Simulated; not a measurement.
**PrMg$_{2}$, single point**

We look at PrMg$_{2}$: a measured crystal structure (space group Fd-3m), with 6 atoms per cell. Source: COD entry 1523880; the sample's temperature and pressure aren't taken into account, and it need not be the stable phase.

Theory: DFT, PBE, PAW, plane waves, scalar-relativistic.

Input file:

```yaml
crystal:
  lattice:
    - [0.0, 4.3445, 4.3445]
    - [4.3445, 0.0, 4.3445]
    - [4.3445, 4.3445, 0.0]
  atoms:
    - { symbol: Mg, position: [0.125, 0.125, 0.125] }
    - { symbol: Mg, position: [0.625, 0.125, 0.125] }
    - { symbol: Mg, position: [0.125, 0.125, 0.625] }
    - { symbol: Mg, position: [0.125, 0.625, 0.125] }
    - { symbol: Pr, position: [0.5, 0.5, 0.5], spin: 2.0 }
    - { symbol: Pr, position: [0.75, 0.75, 0.75], spin: 2.0 }
magnetization:
  spin_polarized: true
hamiltonian:
  xc: pbe
  pseudopotentials: { kind: paw }
basis:
  ecutwfc: 420
kpoints:
  mp_grid: { grid: [5, 5, 5] }
scf:
  occupations: { method: fermi_dirac, width: 0.1 }
  lower_state_search: "off"
  algorithm: density_mixing
  max_iter: 70
  mixing: { algorithm: anderson, ndim: 1, beta: 0.4, preconditioner: kerker }
  convergence: { dm_fallback: { after: 20 } }
output:
  forces: true
  stress: true
```

Launched as:
```sh
dft run input.yaml --threads 2 --pin off --max-ram 5120MiB --backend cpu --events-out ev --progress --plain --runs-dir out
```

Output (shortened):

```
band count auto-derived: 50, from the close of a first SCF at 42 (N_el = 66.0; filled up to band 33; 42 by the electrons, moments and atoms)
Pseudopotentials: kind: paw
Pseudopotential: Mg, paw, valence charge 10, recommended cutoff 420 eV (normal), Mg.paw
Pseudopotential: Pr, paw, valence charge 13, recommended cutoff 420 eV (normal), Pr.paw
Functional definition: PBE
Crystal: 6 atoms, lattice volume = 164.002 Å³
Basis set: ecut = 420 eV, 3143 PW (Γ), exchange–correlation on 90×90×90 points (8 copies of the dense FFT grid, shifted against one another)
Bands: 42, of which v1, the nominal top of the filled ones, is band 33 counted from 1 (32 counted from 0)
Symmetry: 48 space group operations
Space group: Fd-3m (ITA 227), of the structure as read, at distance tolerance 5.5e-5 Å
Magnetic group: BNS 227.128 (UNI 1630), of the structure as read, at distance tolerance 5.5e-5 Å
k-points: 10 of 125
Non-local potential: Mg, projectors of the file, l = 0: 3, l = 1: 2, l = 2: 1
Non-local potential: Pr, projectors of the file, l = 0: 3, l = 1: 2, l = 2: 2, l = 3: 3
Initial density: superposition of atomic densities (chi_scale 0.1, normalization cell)
Starting moments: Σ|m| = 4 μB on 2 of 6 sites
Initial wavefunctions: pseudopotential atomic-orbital guess
Functional: x = pbe(κ = 0.804, μ = 0.2195149727645171), c = pbe(β = 0.06672455060314922)
spin=Collinear: Kerker preconditioning applied to the charge; magnetization (m = ρ↑ − ρ↓) channel mixes plain (no charge-response kernel on spin).
SCF iter   1: F=—  HF=-21565.778238 eV  |F-HF|=—  |Δ(HF+E_count)|=         —  Δρ=2.26e-1 (↑2.26e-1 ↓6.61e-2)  dr2=5.63e1  dr2_m=3.17e1  M=8.829 μB ∫|m|=8.854 μB  β_m=1.00  ethr=3.10e-3  ⟨swp⟩=6.8  Hψ=3334  notcnv=0
SCF iter   2: F=—  HF=-21581.139484 eV  |F-HF|=—  |Δ(HF+E_count)|=    1.54e1  Δρ=2.32e-1 (↑2.32e-1 ↓2.31e-2)  dr2=9.91e1  dr2_m=2.03e1  M=1.452 μB ∫|m|=1.539 μB  β_m=0.40  ethr=3.10e-3  ⟨swp⟩=7.3  Hψ=4045  notcnv=0
SCF iter   3: F=—  HF=-21585.422000 eV  |F-HF|=—  |Δ(HF+E_count)|=    4.28e0  Δρ=4.66e-1 (↑4.66e-1 ↓3.37e-2)  dr2=4.26e2  dr2_m=8.18e1  M=13.644 μB ∫|m|=13.683 μB  β_m=1.00  ethr=3.10e-3  ⟨swp⟩=9.8  Hψ=6544  notcnv=3  defer=6
SCF iter   4: F=—  HF=-21637.888202 eV  |F-HF|=—  |Δ(HF+E_count)|=    5.25e1  Δρ=3.12e-1 (↑3.12e-1 ↓3.28e-2)  dr2=2.01e2  dr2_m=3.55e1  M=0.726 μB ∫|m|=0.849 μB  β_m=0.40  ethr=3.10e-3  ⟨swp⟩=13.6  Hψ=7814  notcnv=0  defer=7
SCF iter   5: F=—  HF=-21567.827934 eV  |F-HF|=—  |Δ(HF+E_count)|=    7.01e1  Δρ=1.78e-1 (↑1.78e-1 ↓3.18e-2)  dr2=6.31e1  dr2_m=1.06e1  M=1.433 μB ∫|m|=1.482 μB  β_m=0.40  ethr=3.10e-3  ⟨swp⟩=16.6  Hψ=6854  notcnv=0  defer=51
SCF iter   6: F=—  HF=-21601.617641 eV  |F-HF|=—  |Δ(HF+E_count)|=    3.38e1  Δρ=4.97e-1 (↑4.97e-1 ↓8.06e-2)  dr2=6.30e2  dr2_m=6.82e1  M=11.944 μB ∫|m|=11.948 μB  β_m=1.00  ethr=3.10e-3  ⟨swp⟩=8.5  Hψ=5925  notcnv=1  defer=2
SCF iter   7: F=—  HF=-21661.307960 eV  |F-HF|=—  |Δ(HF+E_count)|=    5.97e1  Δρ=2.95e-1 (↑2.95e-1 ↓5.50e-2)  dr2=2.35e2  dr2_m=2.39e1  M=0.448 μB ∫|m|=0.546 μB  β_m=0.40  ethr=3.10e-3  ⟨swp⟩=15.1  Hψ=7728  notcnv=1  defer=14
SCF iter   8: F=—  HF=-21575.370904 eV  |F-HF|=—  |Δ(HF+E_count)|=    8.59e1  Δρ=1.81e-1 (↑1.81e-1 ↓4.34e-2)  dr2=8.45e1  dr2_m=8.40e0  M=0.745 μB ∫|m|=0.801 μB  β_m=0.40  ethr=3.10e-3  ⟨swp⟩=12.8  Hψ=4376  notcnv=0  defer=40
SCF iter   9: F=—  HF=-21594.390587 eV  |F-HF|=—  |Δ(HF+E_count)|=    1.90e1  Δρ=5.00e-1 (↑5.00e-1 ↓4.15e-2)  dr2=5.28e2  dr2_m=8.66e1  M=12.842 μB ∫|m|=12.845 μB  β_m=1.00  ethr=3.10e-3  ⟨swp⟩=12.4  Hψ=7765  notcnv=0  defer=5
SCF iter  10: F=—  HF=-21650.311603 eV  |F-HF|=—  |Δ(HF+E_count)|=    5.59e1  Δρ=3.01e-1 (↑3.01e-1 ↓4.22e-2)  dr2=2.18e2  dr2_m=2.88e1  M=0.543 μB ∫|m|=0.649 μB  β_m=0.40  ethr=3.10e-3  ⟨swp⟩=13.5  Hψ=7400  notcnv=0  defer=12
[... 30 iterations left out ...]
SCF iter  41: F=—  HF=-21573.720787 eV  |F-HF|=—  |Δ(HF+E_count)|=    8.26e1  Δρ=1.81e-1 (↑1.81e-1 ↓3.25e-2)  dr2=8.01e1  dr2_m=8.65e0  M=0.709 μB ∫|m|=0.746 μB  β_m=0.49  ethr=3.10e-3  ⟨swp⟩=13.8  Hψ=4939  notcnv=0  defer=53
SCF iter  42: F=—  HF=-21596.923177 eV  |F-HF|=—  |Δ(HF+E_count)|=    2.32e1  Δρ=5.07e-1 (↑5.07e-1 ↓5.15e-2)  dr2=5.78e2  dr2_m=8.30e1  M=12.399 μB ∫|m|=12.407 μB  β_m=0.40  ethr=3.10e-3  ⟨swp⟩=11.7  Hψ=7663  notcnv=2  defer=8
SCF iter  43: F=—  HF=-21657.162295 eV  |F-HF|=—  |Δ(HF+E_count)|=    6.02e1  Δρ=3.00e-1 (↑3.00e-1 ↓4.09e-2)  dr2=2.26e2  dr2_m=2.68e1  M=0.413 μB ∫|m|=0.469 μB  β_m=0.43  ethr=3.10e-3  ⟨swp⟩=14.8  Hψ=7668  notcnv=0  defer=12
SCF iter  44: F=—  HF=-21574.007027 eV  |F-HF|=—  |Δ(HF+E_count)|=    8.32e1  Δρ=1.81e-1 (↑1.81e-1 ↓3.30e-2)  dr2=8.07e1  dr2_m=8.60e0  M=0.703 μB ∫|m|=0.741 μB  β_m=0.49  ethr=3.10e-3  ⟨swp⟩=14.3  Hψ=5199  notcnv=0  defer=41
SCF iter  45: F=—  HF=-21596.519274 eV  |F-HF|=—  |Δ(HF+E_count)|=    2.25e1  Δρ=5.07e-1 (↑5.07e-1 ↓4.95e-2)  dr2=5.71e2  dr2_m=8.39e1  M=12.455 μB ∫|m|=12.463 μB  β_m=0.40  ethr=3.10e-3  ⟨swp⟩=12.6  Hψ=7811  notcnv=0  defer=7
SCF iter  46: F=—  HF=-21656.403064 eV  |F-HF|=—  |Δ(HF+E_count)|=    5.99e1  Δρ=3.00e-1 (↑3.00e-1 ↓4.03e-2)  dr2=2.25e2  dr2_m=2.69e1  M=0.418 μB ∫|m|=0.476 μB  β_m=0.43  ethr=3.10e-3  ⟨swp⟩=14.8  Hψ=7670  notcnv=1  defer=14
SCF iter  47: F=—  HF=-21573.759876 eV  |F-HF|=—  |Δ(HF+E_count)|=    8.26e1  Δρ=1.81e-1 (↑1.81e-1 ↓3.26e-2)  dr2=8.01e1  dr2_m=8.64e0  M=0.711 μB ∫|m|=0.749 μB  β_m=0.49  ethr=3.10e-3  ⟨swp⟩=13.6  Hψ=4971  notcnv=0  defer=61
SCF iter  48: F=—  HF=-21596.859332 eV  |F-HF|=—  |Δ(HF+E_count)|=    2.31e1  Δρ=5.07e-1 (↑5.07e-1 ↓5.12e-2)  dr2=5.77e2  dr2_m=8.32e1  M=12.406 μB ∫|m|=12.414 μB  β_m=0.40  ethr=3.10e-3  ⟨swp⟩=12.4  Hψ=7901  notcnv=0  defer=7
SCF iter  49: F=—  HF=-21657.059438 eV  |F-HF|=—  |Δ(HF+E_count)|=    6.02e1  Δρ=3.00e-1 (↑3.00e-1 ↓4.09e-2)  dr2=2.26e2  dr2_m=2.68e1  M=0.416 μB ∫|m|=0.473 μB  β_m=0.43  ethr=3.10e-3  ⟨swp⟩=15.3  Hψ=7879  notcnv=0  defer=11
SCF iter  50: F=—  HF=-21573.971901 eV  |F-HF|=—  |Δ(HF+E_count)|=    8.31e1  Δρ=1.81e-1 (↑1.81e-1 ↓3.30e-2)  dr2=8.06e1  dr2_m=8.59e0  M=0.705 μB ∫|m|=0.743 μB  β_m=0.49  ethr=3.10e-3  ⟨swp⟩=14.1  Hψ=5252  notcnv=0  defer=58
WARN: density mixing stalled (dr2 = 8.06e1 eV after 50 iterations); switching to direct minimisation
SCF iter  51: F=—  HF=-21596.570429 eV  |F-HF|=—  |Δ(HF+E_count)|=    2.26e1  Δρ=5.07e-1 (↑5.07e-1 ↓4.98e-2)  dr2=5.73e2  dr2_m=8.38e1  M=12.447 μB ∫|m|=12.455 μB  ethr=1.52e-6  ⟨swp⟩=10.9  Hψ=14184  notcnv=0
Mixer restart at iter 51: flushing history
SCF iter  52: F=—  HF=-22084.153659 eV  |F-HF|=—  |Δ(HF+E_count)|=    4.88e2  Δρ=5.10e-1 (↑5.10e-1 ↓1.43e-1)  dr2=1.34e3  dr2_m=7.34e1  M=0.814 μB ∫|m|=1.003 μB  ethr=1.52e-6  ⟨swp⟩=9.4  Hψ=11017  notcnv=0
SCF iter  53: F=—  HF=-21567.257130 eV  |F-HF|=—  |Δ(HF+E_count)|=    5.17e2  Δρ=6.21e-2 (↑6.21e-2 ↓1.56e-2)  dr2=1.12e1  dr2_m=9.74e-1  M=5.817 μB ∫|m|=5.817 μB  ethr=1.52e-6  ⟨swp⟩=65.2  Hψ=32023  notcnv=0
SCF iter  54: F=—  HF=-21564.936267 eV  |F-HF|=—  |Δ(HF+E_count)|=    2.32e0  Δρ=3.36e-2 (↑3.36e-2 ↓2.56e-3)  dr2=2.10e0  dr2_m=4.33e-1  M=5.881 μB ∫|m|=6.024 μB  ethr=1.52e-6  ⟨swp⟩=46.9  Hψ=16915  notcnv=0
SCF iter  55: F=—  HF=-21564.866606 eV  |F-HF|=—  |Δ(HF+E_count)|=   6.97e-2  Δρ=1.77e-3 (↑1.77e-3 ↓4.95e-4)  dr2=7.80e-3  dr2_m=1.53e-3  M=5.165 μB ∫|m|=5.308 μB  ethr=1.52e-6  ⟨swp⟩=58.5  Hψ=13013  notcnv=0
SCF iter  56: F=—  HF=-21564.871197 eV  |F-HF|=—  |Δ(HF+E_count)|=   4.59e-3  Δρ=1.60e-4 (↑1.60e-4 ↓4.25e-5)  dr2=1.18e-4  dr2_m=9.80e-6  M=5.139 μB ∫|m|=5.254 μB  ethr=1.52e-6  ⟨swp⟩=21.3  Hψ=6734  notcnv=0
SCF iter  57: F=—  HF=-21564.871199 eV  |F-HF|=—  |Δ(HF+E_count)|=   2.33e-6  Δρ=9.87e-6 (↑9.87e-6 ↓7.14e-6)  dr2=7.00e-7  dr2_m=4.52e-8  M=5.140 μB ∫|m|=5.247 μB  ethr=1.79e-7  ⟨swp⟩=8.5  Hψ=4286  notcnv=0
SCF iter  58: F=-21564.871199 eV  HF=-21564.871199 eV  |F-HF|=3.41e-8  |Δ(HF+E_count)|=   2.20e-7  Δρ=3.64e-6 (↑3.64e-6 ↓1.23e-6)  dr2=5.12e-8  dr2_m=5.13e-9  M=5.139 μB ∫|m|=5.246 μB  ethr=1.52e-10  ⟨swp⟩=9.2  Hψ=5465  notcnv=0
Mixer restart at iter 58: flushing history
SCF iter  59: F=—  HF=-21564.871200 eV  |F-HF|=—  |Δ(HF+E_count)|=   9.44e-7  Δρ=8.35e-6 (↑8.35e-6 ↓1.23e-6)  dr2=2.37e-7  dr2_m=2.51e-8  M=5.139 μB ∫|m|=5.246 μB  ethr=7.75e-11  ⟨swp⟩=1.0  Hψ=4087  notcnv=0
SCF iter  60: F=-21564.871200 eV  HF=-21564.871200 eV  |F-HF|=6.44e-8  |Δ(HF+E_count)|=   5.06e-8  Δρ=3.28e-6 (↑3.28e-6 ↓1.67e-6)  dr2=8.14e-8  dr2_m=2.80e-9  M=5.139 μB ∫|m|=5.246 μB  ethr=7.75e-11  ⟨swp⟩=2.7  Hψ=2970  notcnv=0
SCF 1, on 42 bands, converged in 60 iterations: F = -21564.871200 eV; the run's SCF on all bands comes behind
  greatest PAW one-centre occupation: 1.000 electrons in one spin orbital (limit 2), on the Mg atom at site 3 (counted from 0), in its partial waves of l = 0
The result of the SCF on 42 bands, without a stress, told ahead of the SCF on all bands, whose result is the run's:
SCF converged after 60 iterations
the SCF continued from solved bands 1 time: it had met the step criteria, and a check or a search after that, or one behind its result, did not accept the state (scf_continued_from_solved_bands); the iterations above count all of it, but for earlier runs of one resumed from a density
Magnetization: 5.1394 μB (35.5697 up, 30.4303 down)
Absolute magnetization: 5.2459 μB (∫|ρ↑−ρ↓|, with the PAW one-centre terms)
Spin contamination: 0.1739 ħ² per cell (⟨S²⟩ above its minimum at these occupations)
Per-site moments (μB) at R_I (Å): [(-0.0022, 1.2672), (-0.0022, 1.2672), (-0.0022, 1.2672), (-0.0022, 1.2672), (2.3901, 1.4859), (2.3901, 1.4859)]
Free energy (F): -21564.871200 eV
Harris-Foulkes:  -21564.871200 eV  (|F-HF|=6.44e-8)
Internal energy: -21564.425084 eV  (E = F + TS)
E sigma→0 (E₀):  -21564.648142 eV
Entropy (-TS):   -0.446116 eV (-74.353 meV/atom)
Fermi energy:    8.079297 eV
--- Per-component energies (eV) ---
  E_band       = -1464.901145
  E_kinetic    = 974.451608
  E_local      = -7787.354297  (includes V_loc(G=0)·N_el)
  E_nonlocal   = 524.748575
  E_hartree    = 2787.559176
  E_xc         = -554.510229
  E_vxc        = -629.137823  (∫ρ·V_xc dr)
  E_paw        = -12464.584204  (= ΣΔE_a)
  E_vpaw       = -122.735595  (= ΣTr[D̂ρ^β])
  E_aug_tail   = -0.000009  (compensation charges beyond the density's cutoff)
  E_ewald      = -5044.735703
  E_smearing   = -0.446116  (= −TS)
  E_closure    = 0.000000  (closes the sum)
  Σ components = -21564.871200   (vs F -21564.871200, Δ=0.00e0)
--- Forces (eV/Å), atoms counted from 1 ---
  atom   1  Mg     0.00000000    -0.00000000    -0.00000000
  atom   2  Mg     0.00000000    -0.00000000    -0.00000000
  atom   3  Mg    -0.00000000    -0.00000000     0.00000000
  atom   4  Mg    -0.00000000     0.00000000     0.00000000
  atom   5  Pr     0.00000000     0.00000000     0.00000000
  atom   6  Pr     0.00000000     0.00000000    -0.00000000
  max |Σ_I F_I| component: 9.25e-18 eV/Å
--- Band table (eV; the first three rows and the last of 20) ---
  k-point 0 ↑: bands = ["-67.3779", "-67.3746", "-67.3746", "-67.3746", "-34.1733", "-34.1436", "-34.1436", "-34.1436", "-34.1266", "-34.1266", "-34.1186", "-34.1186", "-34.1186", "-34.1126", "-34.1126", "-34.1126", "-28.0318", "-27.9540", "-10.1645", "-10.1645", "-10.1645", "-9.8958", "-9.8958", "-9.8958", "2.2692", "7.0834", "7.0834", "7.1375", "7.1652", "7.1652", "7.1652", "7.4016", "7.4016", "7.4016", "7.8419", "7.8419", "7.8419", "8.0276", "8.0276", "8.0276", "8.5504", "8.5504"]
  k-point 1 ↑: bands = ["-67.3777", "-67.3748", "-67.3746", "-67.3746", "-34.1708", "-34.1441", "-34.1428", "-34.1428", "-34.1261", "-34.1261", "-34.1205", "-34.1189", "-34.1189", "-34.1137", "-34.1137", "-34.1126", "-28.0264", "-27.9594", "-10.1766", "-10.1766", "-10.1657", "-9.8983", "-9.8834", "-9.8834", "2.5505", "5.8610", "6.5863", "6.5863", "6.9578", "7.4373", "7.4373", "7.8236", "7.8236", "7.8448", "7.8749", "7.8749", "8.0257", "8.0905", "8.0905", "8.3236", "8.5025", "8.5485"]
  k-point 2 ↑: bands = ["-67.3772", "-67.3753", "-67.3746", "-67.3746", "-34.1660", "-34.1457", "-34.1415", "-34.1415", "-34.1243", "-34.1243", "-34.1239", "-34.1202", "-34.1202", "-34.1154", "-34.1154", "-34.1126", "-28.0149", "-27.9709", "-10.1941", "-10.1941", "-10.1697", "-9.9001", "-9.8654", "-9.8654", "3.2963", "4.5534", "6.3133", "6.3133", "6.9083", "7.5436", "7.5436", "7.8496", "7.8562", "7.8562", "8.0224", "8.1418", "8.1641", "8.1641", "8.4664", "8.4664", "8.5747", "8.5747"]
  k-point 9 ↓: bands = ["-67.3783", "-67.3774", "-67.3761", "-67.3761", "-34.1639", "-34.1554", "-34.1427", "-34.1422", "-34.1263", "-34.1263", "-34.1240", "-34.1219", "-34.1204", "-34.1186", "-34.1167", "-34.1158", "-26.9326", "-26.9120", "-9.3956", "-9.3812", "-9.2325", "-9.1397", "-8.9827", "-8.9713", "3.8321", "4.5316", "5.7321", "6.3283", "7.5892", "7.7350", "8.3955", "8.7264", "8.8646", "9.2485", "9.2529", "9.3754", "9.4537", "9.4808", "9.5905", "9.6215", "9.6437", "9.6976"]
Of that result alone: the bands leave out some 1.115e-2 electrons a cell, over the threshold 1e-3 (by scf.eigensolver.empty_state_threshold): the first level above them, at 8.5348 eV, would hold 1.040e-2 of 1 at k-index 7 (spin ↑), k = (0.0000, 0.4000, 0.4000) — in the run's first SCF, on fewer bands than the run' [...]
Of that result alone: this state was not tested for a lower state beside it, because a direct minimisation reached the state, and no test of it is asked (direct_minimisation; see scf.lower_state_search)
Bands: 50, of which v1, the nominal top of the filled ones, is band 33 counted from 1 (32 counted from 0)
Initial density: handed on by an earlier stage of this run
Starting moments: Σ|m| = 4 μB on 2 of 6 sites; this step starts from the density that it was given
spin=Collinear: Kerker preconditioning applied to the charge; magnetization (m = ρ↑ − ρ↓) channel mixes plain (no charge-response kernel on spin).
iter 1 solved again at ethr=1.32e-6 eV; its pass at ethr=3.10e-3 eV (dr2=8.73e-4 eV) is discarded
SCF iter   1: F=—  HF=-21564.872464 eV  |F-HF|=—  |Δ(HF+E_count)|=         —  Δρ=1.19e-4 (↑1.19e-4 ↓1.77e-5)  dr2=2.60e-5  dr2_m=5.87e-6  M=5.145 μB ∫|m|=5.251 μB  β_m=1.60  ethr=1.32e-6  ⟨swp⟩=2.9  Hψ=5923  notcnv=0
SCF iter   2: F=—  HF=-21564.872563 eV  |F-HF|=—  |Δ(HF+E_count)|=   9.91e-5  Δρ=5.23e-4 (↑5.23e-4 ↓7.80e-5)  dr2=3.82e-4  dr2_m=1.29e-4  M=5.136 μB ∫|m|=5.242 μB  β_m=1.60  ethr=3.94e-8  ⟨swp⟩=2.1  Hψ=1432  notcnv=0
SCF iter   3: F=—  HF=-21564.872725 eV  |F-HF|=—  |Δ(HF+E_count)|=   1.62e-4  Δρ=1.98e-3 (↑1.98e-3 ↓3.40e-4)  dr2=5.32e-3  dr2_m=1.97e-3  M=5.180 μB ∫|m|=5.285 μB  β_m=1.60  ethr=3.94e-8  ⟨swp⟩=2.5  Hψ=1565  notcnv=0
SCF iter   4: F=—  HF=-21564.874937 eV  |F-HF|=—  |Δ(HF+E_count)|=   2.21e-3  Δρ=7.46e-3 (↑7.46e-3 ↓1.28e-3)  dr2=7.47e-2  dr2_m=2.81e-2  M=5.022 μB ∫|m|=5.130 μB  β_m=1.60  ethr=3.94e-8  ⟨swp⟩=3.2  Hψ=2021  notcnv=0
SCF iter   5: F=—  HF=-21564.905719 eV  |F-HF|=—  |Δ(HF+E_count)|=   3.08e-2  Δρ=2.78e-2 (↑2.78e-2 ↓4.84e-3)  dr2=1.04e0  dr2_m=3.92e-1  M=5.628 μB ∫|m|=5.717 μB  β_m=1.60  ethr=3.94e-8  ⟨swp⟩=4.5  Hψ=2745  notcnv=0
SCF iter   6: F=—  HF=-21565.331163 eV  |F-HF|=—  |Δ(HF+E_count)|=   4.25e-1  Δρ=1.04e-1 (↑1.04e-1 ↓1.77e-2)  dr2=1.44e1  dr2_m=5.50e0  M=3.586 μB ∫|m|=3.665 μB  β_m=0.98  ethr=3.94e-8  ⟨swp⟩=5.5  Hψ=3878  notcnv=0
SCF iter   7: F=—  HF=-21573.073398 eV  |F-HF|=—  |Δ(HF+E_count)|=    7.74e0  Δρ=3.46e-1 (↑3.46e-1 ↓3.52e-2)  dr2=1.97e2  dr2_m=5.23e1  M=11.634 μB ∫|m|=11.662 μB  β_m=0.40  ethr=3.94e-8  ⟨swp⟩=6.0  Hψ=4583  notcnv=0
SCF iter   8: F=—  HF=-21608.653661 eV  |F-HF|=—  |Δ(HF+E_count)|=    3.56e1  Δρ=2.69e-1 (↑2.69e-1 ↓2.31e-2)  dr2=1.55e2  dr2_m=2.55e1  M=0.844 μB ∫|m|=0.961 μB  β_m=0.46  ethr=3.94e-8  ⟨swp⟩=26.9  Hψ=19635  notcnv=0
SCF iter   9: F=—  HF=-21566.545375 eV  |F-HF|=—  |Δ(HF+E_count)|=    4.21e1  Δρ=1.85e-1 (↑1.85e-1 ↓2.32e-2)  dr2=5.45e1  dr2_m=1.57e1  M=8.788 μB ∫|m|=8.827 μB  β_m=0.40  ethr=3.94e-8  ⟨swp⟩=14.0  Hψ=17566  notcnv=0
SCF iter  10: F=—  HF=-21584.499982 eV  |F-HF|=—  |Δ(HF+E_count)|=    1.80e1  Δρ=2.30e-1 (↑2.30e-1 ↓1.82e-2)  dr2=1.08e2  dr2_m=1.86e1  M=1.034 μB ∫|m|=1.132 μB  β_m=0.48  ethr=3.94e-8  ⟨swp⟩=15.2  Hψ=11370  notcnv=0
Error: did not converge after 70 iterations: dr2 = 1.08e2 (threshold 1.00e-7), under the density mixer `anderson` [...]
```

Spin–orbit coupling is left out, so orbital moments of the f shell are missing. A semilocal functional without U tends to delocalise d and f electrons. The cell's symmetry can hold the f shell in a filling that isn't the lowest. Only one magnetic start was run, with no search, so the state need not be the lowest.

The run took 2.6 min on 2 threads of Arm Neoverse V1 (shared host), peak memory 0.67 GiB.
